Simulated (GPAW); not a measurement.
# CdSe (Cadmoselite) (P6_3mc) in GPAW: further runs, part 2 of 2

GPAW 26.7.0.

## 3. Relaxation of cell and atoms, PBEsol+D3

The input, run.py:

```python
from ase import Atoms
from ase.calculators.mixing import SumCalculator
from ase.filters import FrechetCellFilter
from ase.io import write
from ase.optimize import BFGS
from dftd3.ase import DFTD3
from gpaw import GPAW, PW, setup_paths

setup_paths.insert(0, '.')

atoms = Atoms(['Cd', 'Cd', 'Se', 'Se'],
              cell=[[4.3, 0.0, 0.0],
                    [-2.15, 3.7239092363, 0.0],
                    [0.0, 0.0, 7.02]],
              scaled_positions=[[0.6666666667, 0.3333333333, 0.5],
                                [0.3333333333, 0.6666666667, 0.0],
                                [0.6666666667, 0.3333333333, 0.885],
                                [0.3333333333, 0.6666666667, 0.385]],
              pbc=True)

calc = GPAW(mode=PW(600),
            xc='PBEsol',
            kpts={'size': (5, 5, 3), 'gamma': True},
            occupations={'name': 'fermi-dirac', 'width': 0.05},
            nbands=31,
            convergence={'density': 1e-05, 'forces': 0.0001},
            maxiter=150,
            txt='gpaw.txt')
atoms.calc = SumCalculator([calc, DFTD3(method='pbesol', damping='d3zero')])
opt = BFGS(FrechetCellFilter(atoms), trajectory='relax.traj', logfile='-')
done = opt.run(fmax=0.02, steps=60)
calc.write('gs.gpw')
write('result.traj', atoms)
print('Converged:', done)
print('Cell:', atoms.cell.cellpar().round(4))
print('Volume:', round(atoms.get_volume(), 4))
print(atoms.get_scaled_positions().round(5))
```

Potentials or basis: PAW data sets generated in the run's folder for this functional, pw.

Started as:

```
$ gpaw-setup -f PBEsol Cd Se
$ OMP_NUM_THREADS=1 python run.py
```

gpaw.txt:

```text
__  _  _
 | _ |_)|_||  |
 |__||  | ||/\| - 26.7.0

Input parameters:
  mode=PW(ecut=600.0),
  convergence={'density': 1e-05, 'forces': 0.0001},
  kpts=MonkhorstPack(size=(5, 5, 3), gamma=True),
  maxiter=150,
  nbands=31,
  occupations=Occupations(name='fermi-dirac', width=0.05),
  xc=XC(name='PBEsol')

Diagonalizing LCAO Hamiltonian
Converting LCAO to pw mode

            Se

        Se  Cd

        Cd

Atoms  # Å, Bohr magnetons
|   | symbol |         x |        y |        z |    initial magnetic moments |
|---|--------|-----------|----------|----------|-----------------------------|
| 0 |     Cd |  2.150000 | 1.241303 | 3.510000 | ( 0.0000,  0.0000,  0.0000) |
| 1 |     Cd | -0.000000 | 2.482606 | 0.000000 | ( 0.0000,  0.0000,  0.0000) |
| 2 |     Se |  2.150000 | 1.241303 | 6.212700 | ( 0.0000,  0.0000,  0.0000) |
| 3 |     Se | -0.000000 | 2.482606 | 2.702700 | ( 0.0000,  0.0000,  0.0000) |

Unit cell  # Å
| periodic |         x |        y |        z |  lengths |     angles |
|----------|-----------|----------|----------|----------|------------|
|      yes |  4.300000 | 0.000000 | 0.000000 | 4.300000 |  90.000000 |
|      yes | -2.150000 | 3.723909 | 0.000000 | 4.300000 |  90.000000 |
|      yes |  0.000000 | 0.000000 | 7.020000 | 7.020000 | 120.000000 |

Number of symmetries: 6
Symmetry operations  # r_c * U_cc + t_c -> r_c
|   | kind |            matrix            |
|---|------|------------------------------|
| 0 |  σ   |  1, 1, 0,  0,-1, 0,  0, 0, 1 |
| 1 |  E   |  1, 0, 0,  0, 1, 0,  0, 0, 1 |
| 2 |  C3  |  0, 1, 0, -1,-1, 0,  0, 0, 1 |
| 3 |  σ   |  0,-1, 0, -1, 0, 0,  0, 0, 1 |
| 4 |  σ   | -1, 0, 0,  1, 1, 0,  0, 0, 1 |
| 5 |  C3  | -1,-1, 0,  1, 0, 0,  0, 0, 1 |
[... 203 lines left out ...]
Forces  # eV/Ang
|        x |        y |        z |
|----------|----------|----------|
|  0.00000 |  0.00000 |  0.26884 |  # Cd   0
| -0.00000 |  0.00000 |  0.26903 |  # Cd   1
|  0.00000 | -0.00000 | -0.26896 |  # Se   2
|  0.00000 |  0.00000 | -0.26897 |  # Se   3

Interpolating wave functions to new cell

            Se

        Se  Cd

        Cd

Atoms  # Å, Bohr magnetons
|   | symbol |         x |        y |        z |    initial magnetic moments |
|---|--------|-----------|----------|----------|-----------------------------|
| 0 |     Cd |  2.148501 | 1.240437 | 3.506748 | ( 0.0000,  0.0000,  0.0000) |
| 1 |     Cd | -0.000000 | 2.480875 | 0.003595 | ( 0.0000,  0.0000,  0.0000) |
| 2 |     Se |  2.148501 | 1.240437 | 6.196992 | ( 0.0000,  0.0000,  0.0000) |
| 3 |     Se | -0.000000 | 2.480875 | 2.693836 | ( 0.0000,  0.0000,  0.0000) |
[... 1441 lines left out ...]
Stress tensor  # eV/Ang^3
|         x |         y |         z |
|-----------|-----------|-----------|
| -0.011417 | -0.000000 |  0.000000 |
| -0.000000 | -0.011417 |  0.000000 |
| -0.000000 |  0.000000 | -0.013007 |

Forces  # eV/Ang
|        x |       y |        z |
|----------|---------|----------|
|  0.00000 | 0.00000 |  0.00966 |  # Cd   0
|  0.00000 | 0.00000 |  0.00966 |  # Cd   1
|  0.00000 | 0.00000 | -0.00959 |  # Se   2
| -0.00000 | 0.00000 | -0.00958 |  # Se   3

# Writing to gs.gpw (mode='')
```

Results:

```yaml
Free_energy: -13.6110 eV
Relaxed_volume: 27.12 Å³/atom
Relaxed_cell: a = 4.261 Å, b = 4.261 Å, c = 6.899 Å, α = 90.00°, β = 90.00°, γ = 120.00°
Space_group_after_relaxing_to_0.05_Å: P6_3mc (No. 186)
Energy_gained_by_relaxing: 10.2 meV/atom
Ionic_steps: 7
Pressure_after_relaxing: 0.0 GPa
Largest_force_after_relaxing: 0.004 eV/Å
Band_gap_on_the_k_mesh: 0.62 eV, direct
Dispersion_energy_per_atom: -0.224 eV
```

Forces in eV/Å, atoms in the order of the input:
```
Cd   0.000  0.000 -0.004
Cd   0.000  0.000 -0.004
Se   0.000  0.000  0.004
Se   0.000  0.000  0.004
```

The path:
| step | energy change (eV) | largest force (eV/Å) | pressure (GPa) | volume (Å³) |
| --- | --- | --- | --- | --- |
| 1 | 0.0000 | 0.2521 | -1.78 | 112.41 |
| 2 | -0.0085 | 0.2231 | -1.64 | 112.03 |
| 3 | -0.0369 | 0.1393 | -0.06 | 108.66 |
| 4 | -0.0395 | 0.0266 | -0.43 | 109.34 |
| 5 | -0.0398 | 0.0309 | -0.34 | 109.17 |
| 6 | -0.0406 | 0.0186 | -0.03 | 108.56 |
| 7 | -0.0407 | 0.0040 | 0.01 | 108.49 |

Final structure:
```cif
data_structure
_symmetry_space_group_name_H-M 'P 1'
_symmetry_Int_Tables_number 1
_cell_length_a 4.2611
_cell_length_b 4.2611
_cell_length_c 6.8991
_cell_angle_alpha 90.000
_cell_angle_beta 90.000
_cell_angle_gamma 120.000
_cell_volume 108.49
loop_
_atom_site_label
_atom_site_type_symbol
_atom_site_fract_x
_atom_site_fract_y
_atom_site_fract_z
_atom_site_occupancy
Cd1 Cd 0.66667 0.33333 0.50368 1
Cd2 Cd 0.33333 0.66667 0.00368 1
Se1 Se 0.66667 0.33333 0.88132 1
Se2 Se 0.33333 0.66667 0.38132 1
```

Caveat: the real-space grid changes only in steps as the cell moves. As with any semilocal functional, this PBEsol gap is likely too small.

## 4. Relaxation of cell and atoms, PBEsol+D3(BJ)

Changes to run.py since step 3:

```diff
@@ -28,3 +28,3 @@
             txt='gpaw.txt')
-atoms.calc = SumCalculator([calc, DFTD3(method='pbesol', damping='d3zero')])
+atoms.calc = SumCalculator([calc, DFTD3(method='pbesol', damping='d3bj')])
 opt = BFGS(FrechetCellFilter(atoms), trajectory='relax.traj', logfile='-')
```

Started as:

```
$ gpaw-setup -f PBEsol Cd Se
$ OMP_NUM_THREADS=1 python run.py
```

The run converged. Its results:

| Property | Result |
| --- | --- |
| Free energy | -13.9341 eV |
| Relaxed volume | 27.16 Å³/atom |
| Relaxed cell | a = 4.259 Å, b = 4.259 Å, c = 6.917 Å, α = 90.00°, β = 90.00°, γ = 120.00° |
| Space group after relaxing (to 0.05 Å) | P6_3mc (No. 186) |
| Energy gained by relaxing | 9.9 meV/atom |
| Ionic steps | 9 |
| Pressure after relaxing | 0.0 GPa |
| Largest force after relaxing | 0.016 eV/Å |
| Band gap on the k mesh | 0.61 eV, direct |
| Dispersion energy per atom | -0.305 eV |

Forces on the atoms (eV/Å):
```
Cd   0.000  0.000  0.015
Cd   0.000  0.000  0.015
Se   0.000  0.000 -0.016
Se   0.000  0.000 -0.016
```

Stress tensor (GPa, compression positive):
```
-0.01  0.00  0.00
 0.00 -0.01  0.00
 0.00  0.00  0.09
```

Step by step:
```
step  energy change (eV)  largest force (eV/Å)  pressure (GPa)  volume (Å³)
   1              0.0000                0.2696           -1.68       112.41
   2             -0.0084                0.2387           -1.55       112.05
   3             -0.0357                0.1313           -0.10       108.93
   4             -0.0382                0.0189           -0.44       109.54
   5             -0.0386                0.0228           -0.35       109.38
   6             -0.0396                0.0095            0.00       108.69
   7             -0.0397                0.0041            0.04       108.63
   8             -0.0397                0.0112            0.03       108.64
   9             -0.0397                0.0155            0.02       108.65
```

Final structure:
```
Cd Se
1.0
     4.25875    0.00000    0.00000
    -2.12937    3.68818    0.00000
     0.00000    0.00000    6.91740
Cd Se
2 2
Direct
  0.66667 0.33333 0.50399
  0.33333 0.66667 0.00399
  0.66667 0.33333 0.88101
  0.33333 0.66667 0.38101
```

Levels at points of the mesh, in eV from the valence-band top:
| k point | band 14 | band 15 | band 16 | band 17 | band 18 | band 19 | band 20 | band 21 | band 22 | band 23 |
| --- | --- | --- | --- | --- | --- | --- | --- | --- | --- | --- |
| (0.00, 0.00, 0.00) | -0.84 | -0.84 | -0.04 | 0.00 | 0.00 | 0.61 | 2.09 | 5.74 | 5.74 | 6.08 |

Caveat: the real-space grid changes only in steps as the cell moves. As with any semilocal functional, this PBEsol gap is likely too small.

## 5. Relaxation of cell and atoms, PBEsol+D3(BJ)+ATM

Changes to run.py since step 4:

```diff
@@ -28,3 +28,3 @@
             txt='gpaw.txt')
-atoms.calc = SumCalculator([calc, DFTD3(method='pbesol', damping='d3bj')])
+atoms.calc = SumCalculator([calc, DFTD3(damping='d3bj', params_tweaks=dict(method='pbesol', atm=True))])
 opt = BFGS(FrechetCellFilter(atoms), trajectory='relax.traj', logfile='-')
```

Started as:

```
$ gpaw-setup -f PBEsol Cd Se
$ OMP_NUM_THREADS=1 python run.py
```

Results (log left out):

```yaml
Free_energy: -13.8598 eV
Relaxed_volume: 27.27 Å³/atom
Relaxed_cell: a = 4.264 Å, b = 4.264 Å, c = 6.927 Å, α = 90.00°, β = 90.00°, γ = 120.00°
Space_group_after_relaxing_to_0.05_Å: P6_3mc (No. 186)
Energy_gained_by_relaxing: 8.8 meV/atom
Ionic_steps: 9
Pressure_after_relaxing: 0.0 GPa
Largest_force_after_relaxing: 0.016 eV/Å
Band_gap_on_the_k_mesh: 0.60 eV, direct
Dispersion_energy_per_atom: -0.285 eV
```

Forces on the atoms (eV/Å):
```
Cd   0.000  0.000  0.016
Cd   0.000  0.000  0.016
Se   0.000  0.000 -0.016
Se   0.000  0.000 -0.016
```

Stress tensor (GPa, compression positive):
```
0.00 0.00 0.00
0.00 0.00 0.00
0.00 0.00 0.09
```

The path:
| step | energy change (eV) | largest force (eV/Å) | pressure (GPa) | volume (Å³) |
| --- | --- | --- | --- | --- |
| 1 | 0.0000 | 0.2692 | -1.48 | 112.41 |
| 2 | -0.0076 | 0.2380 | -1.37 | 112.10 |
| 3 | -0.0317 | 0.1165 | -0.13 | 109.41 |
| 4 | -0.0337 | 0.0136 | -0.41 | 109.91 |
| 5 | -0.0341 | 0.0176 | -0.33 | 109.77 |
| 6 | -0.0349 | 0.0077 | 0.00 | 109.12 |
| 7 | -0.0350 | 0.0045 | 0.04 | 109.05 |
| 8 | -0.0350 | 0.0112 | 0.03 | 109.05 |
| 9 | -0.0351 | 0.0157 | 0.03 | 109.06 |

Final structure:
```cif
data_structure
_symmetry_space_group_name_H-M 'P 1'
_symmetry_Int_Tables_number 1
_cell_length_a 4.2640
_cell_length_b 4.2640
_cell_length_c 6.9266
_cell_angle_alpha 90.000
_cell_angle_beta 90.000
_cell_angle_gamma 120.000
_cell_volume 109.06
loop_
_atom_site_label
_atom_site_type_symbol
_atom_site_fract_x
_atom_site_fract_y
_atom_site_fract_z
_atom_site_occupancy
Cd1 Cd 0.66667 0.33333 0.50399 1
Cd2 Cd 0.33333 0.66667 0.00399 1
Se1 Se 0.66667 0.33333 0.88101 1
Se2 Se 0.33333 0.66667 0.38101 1
```

Levels at points of the mesh, in eV from the valence-band top:
```csv
k point,band 14,band 15,band 16,band 17,band 18,band 19,band 20,band 21,band 22,band 23
"(0.00, 0.00, 0.00)",-0.83,-0.83,-0.04,0.00,0.00,0.60,2.09,5.74,5.74,6.08
```

Caveat: the real-space grid changes only in steps as the cell moves.

## 6. Summary

```csv
level,gap on the mesh (eV),pressure (GPa),relaxed volume (Å³/atom),largest force (eV/Å)
PBEsol,0.54,0.1,28.01,0.01
PBEsol+D3,0.62,0.0,27.12,-
PBEsol+D3(BJ),0.61,0.0,27.16,0.02
PBEsol+D3(BJ)+ATM,0.60,0.0,27.27,0.02
```

Alike in all rows: task relaxation of cell and atoms; potentials or basis PAW data sets generated in the run's folder for this functional, pw; no spin polarisation; cell relaxed; k mesh 5 × 5 × 3; cutoff (eV) 600; smearing fermi-dirac 0.05 eV.

Caveats: the real-space grid changes only in steps as the cell moves.

Total energies depend on the potentials used, so only differences within one code and one set of settings carry meaning.
